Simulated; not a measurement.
The cell is the one relaxed in the Materials Project (mp-11552), not relaxed further here; entries there can be hypothetical.

An input for TiPt: DFT, r2SCAN, all-electron LAPW, scalar-relativistic.

```yaml
crystal:
  lattice:
    - [3.179305, 0.0, 0.0]
    - [0.0, 3.179305, 0.0]
    - [0.0, 0.0, 3.179305]
  atoms:
    - { symbol: Ti, position: [0.5, 0.5, 0.5] }
    - { symbol: Pt, position: [0.0, 0.0, 0.0] }
kpoints:
  mp_grid: { grid: [11, 11, 11] }
  band_path:
    path:
      - [0.0, 0.0, 0.0]
      - [0.0, 0.5, 0.0]
      - [0.5, 0.5, 0.0]
      - [0.0, 0.0, 0.0]
      - [0.5, 0.5, 0.5]
      - [0.0, 0.5, 0.0]
      - [0.5, 0.5, 0.5]
      - [0.5, 0.5, 0.0]
    npoints: 8
scf:
  occupations: { method: fermi_dirac, width: 0.05 }
hamiltonian:
  xc: r2scan
  pseudopotentials: { kind: all_electron, lapw: { basis_error: 0.0005 } }
output:
  forces: true
  stress: true
  eigenvalues: true
  populations: true
  dos: { projected: true, de: 0.2, e_range: [-14, 8] }
```

Set-up and iterations as logged by the program (the results part is left out, to be predicted):

```
Ti: projections on atomic orbitals take those of the free atom 1s2 2s2 2p6 3s2 3p6 3d2 4s2, of charge +0.00 (hamiltonian.pseudopotentials.projection_atoms)
Pt: projections on atomic orbitals take those of the free atom 1s2 2s2 2p6 3s2 3p6 3d10 4s2 4p6 4d10 4f14 5s2 5p6 5d9 6s1, of charge +0.00 (hamiltonian.pseudopotentials.projection_atoms)
LAPW: plane waves up to 8.517 Å⁻¹, error target 5.0e-4 eV per atom; small_component_spin mean_spin; Ti in spheres of 1.337 Å, 12 of its electrons in bands, Dirac shells []; Pt in spheres of 1.416 Å, 42 of its electrons in bands, Dirac shells []
Engine: dft
Pseudopotentials: kind: all_electron
Pseudopotential: Ti, LAPW, valence charge 12, Koelling and Harmon's equation, gaussian nucleus
Pseudopotential: Pt, LAPW, valence charge 42, Koelling and Harmon's equation, gaussian nucleus
Functional definition: r2SCAN
  parameter k0 = 0.174
  parameter k1 = 0.065
  parameter a1 = 4.9479
  exchange = r2scan_x(k0 = k0, k1 = k1, a1 = a1)
  correlation = r2scan_c
Crystal: 2 atoms, lattice volume = 32.136 Å³
Basis set: ecut = 276.3976473882964 eV, 341 PW (Γ), exchange–correlation at level 3
Bands: 33, of which v1, the nominal top of the filled ones, is band 27 counted from 1 (26 counted from 0)
Symmetry: 48 space group operations
Space group: Pm-3m (ITA 221), of the structure as read, at distance tolerance 3.2e-5 Å
k-points: 56 of 1331
Non-local potential: Ti, projectors of the file, none
Non-local potential: Pt, projectors of the file, none
Initial density: superposition of atomic densities (chi_scale 0.1, normalization cell, long waves kept (reshape's long-wave potential 0.00 eV rms))
Initial wavefunctions: plane waves of lowest kinetic energy (no species holds an atomic orbital)
Functional: x = r2scan, c = r2scan; τ floored in thin density (d = 2e-4 eV/Å³)
iter 1 solved again at ethr=3.74e-4 eV; its pass at ethr=1.00e-1 eV (dr2=2.02e-1 eV) is discarded
SCF iter   1: F=—  HF=-524256.041486 eV  |F-HF|=—  |Δ(HF+E_count)|=         —  Δρ=3.11e-2  dr2=2.03e-1  dr2_τ=3.78e0  ethr=3.74e-4  ⟨swp⟩=2.8  Hψ=12118  notcnv=0
SCF iter   2: F=—  HF=-524255.631644 eV  |F-HF|=—  |Δ(HF+E_count)|=   4.10e-1  Δρ=2.82e-2  dr2=4.77e-1  dr2_τ=4.20e0  ethr=3.74e-4  ⟨swp⟩=2.9  Hψ=5918  notcnv=0
SCF iter   3: F=—  HF=-524255.471039 eV  |F-HF|=—  |Δ(HF+E_count)|=   1.61e-1  Δρ=1.22e-2  dr2=5.39e-2  dr2_τ=4.43e-1  ethr=3.74e-4  ⟨swp⟩=2.2  Hψ=5511  notcnv=0
SCF iter   4: F=—  HF=-524255.450703 eV  |F-HF|=—  |Δ(HF+E_count)|=   2.03e-2  Δρ=7.44e-3  dr2=1.75e-2  dr2_τ=3.55e-2  ethr=9.98e-5  ⟨swp⟩=2.0  Hψ=5662  notcnv=0
SCF iter   5: F=—  HF=-524255.460435 eV  |F-HF|=—  |Δ(HF+E_count)|=         —  Δρ=4.20e-3  dr2=7.14e-3  dr2_τ=2.91e-2  ethr=3.24e-5  ⟨swp⟩=2.0  Hψ=5488  notcnv=0
the basis was enlarged: its passes take 2.2 MiB over the memory plan, 1 of 1 planned eigensolver slots
iter 6 solved again at ethr=9.84e-7 eV; its pass at ethr=1.32e-5 eV (dr2=5.31e-4 eV) is discarded
SCF iter   6: F=—  HF=-524255.463448 eV  |F-HF|=—  |Δ(HF+E_count)|=   3.01e-3  Δρ=1.42e-3  dr2=5.29e-4  dr2_τ=4.92e-3  ethr=9.84e-7  ⟨swp⟩=2.0  Hψ=9344  notcnv=0
SCF iter   7: F=—  HF=-524255.463721 eV  |F-HF|=—  |Δ(HF+E_count)|=   2.73e-4  Δρ=3.28e-4  dr2=5.54e-5  dr2_τ=5.40e-6  ethr=9.80e-7  ⟨swp⟩=3.0  Hψ=5749  notcnv=0
SCF iter   8: F=—  HF=-524255.463732 eV  |F-HF|=—  |Δ(HF+E_count)|=   1.07e-5  Δρ=2.45e-4  dr2=3.83e-5  dr2_τ=4.13e-5  ethr=1.03e-7  ⟨swp⟩=2.0  Hψ=5484  notcnv=0
SCF iter   9: F=—  HF=-524255.463724 eV  |F-HF|=—  |Δ(HF+E_count)|=   7.70e-6  Δρ=3.48e-5  dr2=5.22e-7  dr2_τ=4.20e-8  ethr=7.10e-8  ⟨swp⟩=2.0  Hψ=5484  notcnv=0
SCF iter  10: F=—  HF=-524255.463725 eV  |F-HF|=—  |Δ(HF+E_count)|=   2.86e-7  Δρ=1.88e-5  dr2=1.98e-7  dr2_τ=1.79e-7  ethr=9.66e-10  ⟨swp⟩=3.0  Hψ=5619  notcnv=0
SCF iter  11: F=-524255.463725 eV  HF=-524255.463725 eV  |F-HF|=2.47e-8  |Δ(HF+E_count)|=   2.39e-8  Δρ=3.96e-6  dr2=7.66e-9  dr2_τ=1.82e-8  ethr=3.66e-10  ⟨swp⟩=2.1  Hψ=5490  notcnv=0
```

Q: What pressure will this run report?

A: -3.35 GPa (positive in compression).

Q: Is there a band gap?

A: none: bands cross the Fermi level, a metal.

Timing: the run behind this (2 atoms in its input) took 39 s of wall time on one thread (processor not recorded). The program was a development build.
